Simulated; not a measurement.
# TiRh: further runs on the relaxed cell

An exercise on one series of results from a longer session: the logs are not shown, and one member is left open.

Computed with an electronic-structure code (DFT PBE, scalar-relativistic, plane waves, PAW, unless a step's input says otherwise).

1 further run of the same task is left out (set aside as unsound or not needed).

**The starting structure**

Symmetry: P4/mmm, No. 123, tetragonal system. The conventional cell has a = 2.966 Å, b = 2.966 Å, c = 3.407 Å, α = 90.00°, β = 90.00°, γ = 90.00°. Ti (site symmetry 4/mmm) has 8 Rh at 2.70 Å and 4 Ti at 2.97 Å as nearest neighbours. Rh (site symmetry 4/mmm) is surrounded by 8 Ti at 2.70 Å and 4 Rh at 2.97 Å.

Structure file:

```cif
data_structure
_symmetry_space_group_name_H-M 'P4/mmm'
_symmetry_Int_Tables_number 123
_cell_length_a 2.9660
_cell_length_b 2.9660
_cell_length_c 3.4066
_cell_angle_alpha 90.000
_cell_angle_beta 90.000
_cell_angle_gamma 90.000
_cell_volume 29.97
loop_
_atom_site_label
_atom_site_type_symbol
_atom_site_symmetry_multiplicity
_atom_site_Wyckoff_symbol
_atom_site_fract_x
_atom_site_fract_y
_atom_site_fract_z
_atom_site_occupancy
Ti1 Ti 1 d 0.50000 0.50000 0.50000 1
Rh1 Rh 1 a 0.00000 0.00000 0.00000 1
```

It is the result of an earlier relaxation at this level (volume 14.98 Å³/atom; gap on the mesh: none (metal)).

Set-up of the first run:

input.yaml

```yaml
crystal:
  lattice:
    - [2.9660089397, 0.0, 0.0]
    - [0.0, 2.9660089397, 0.0]
    - [0.0, 0.0, 3.4065970816]
  atoms:
    - { symbol: Ti, position: [0.5, 0.5, 0.5] }
    - { symbol: Rh, position: [0.0, 0.0, 0.0] }
basis:
  ecutwfc: 420
kpoints:
  mp_grid: { grid: [14, 14, 12] }
  band_path:
    path:
      - [[0.0, 0.0, 0.0], [0.0, 0.5, 0.0], [0.5, 0.5, 0.0], [0.0, 0.0, 0.0], [0.0, 0.0, 0.5], [0.0, 0.5, 0.5], [0.5, 0.5, 0.5], [0.0, 0.0, 0.5]]
      - [[0.0, 0.5, 0.0], [0.0, 0.5, 0.5]]
      - [[0.5, 0.5, 0.0], [0.5, 0.5, 0.5]]
    npoints: 14
hamiltonian:
  xc: pbe
scf:
  occupations: { method: gaussian, width: 0.1 }
  n_extra_bands: 6
output:
  forces: true
  stress: true
  eigenvalues: true
  populations: true
  dos: { projected: true, de: 0.02, nscf_kmesh: { grid: [21, 21, 18] } }
  bader: true
  write_density: true
  write_potential: true
  elf: true
  volumetric_format: npy
```

Launch:

```
> dft run input.yaml --threads 1 --pin off --max-ram 2560MiB --backend cpu --events-out ev --progress --plain --runs-dir out
```

Steps of the session up to this table: Electronic structure at the relaxed geometry; Relaxing with PBEsol; Relaxing with LDA; Relaxing with PBE+D3(BJ).

One of the session's tables, all rows but one given; the rest of the session is left out.

It belongs to the step «One structure, several functionals». 

```
functional  a (Å)  b (Å)  c (Å)  volume (Å³/atom)
       PBE  2.966  2.966  3.407             14.98
    PBEsol      ?      ?      ?                 ?
       LDA  2.900  2.900  3.343             14.06
PBE+D3(BJ)  2.928  2.928  3.367             14.43
```

Estimate the missing values for PBEsol.

As computed: a (Å): 2.927; b (Å): 2.927; c (Å): 3.370; volume (Å³/atom): 14.43. In the column «a (Å)» it lies between LDA (2.900) and PBE+D3(BJ) (2.928).

Wall time of the runs with 2 atoms in the input, where recorded: PBE single point, 41 s; PBEsol cell relaxation, 45 s; PBE+D3(BJ) cell relaxation, 46 s; PBE cell relaxation, 47 s; LDA cell relaxation, 50 s; PBE single point with spin-orbit coupling, 79 s. They ran on one thread of Intel Xeon Platinum 8259CL (Skylake/Cascade Lake). This isn't a like-for-like benchmark. The hosts were shared, so the times are rough. The program was a development build.
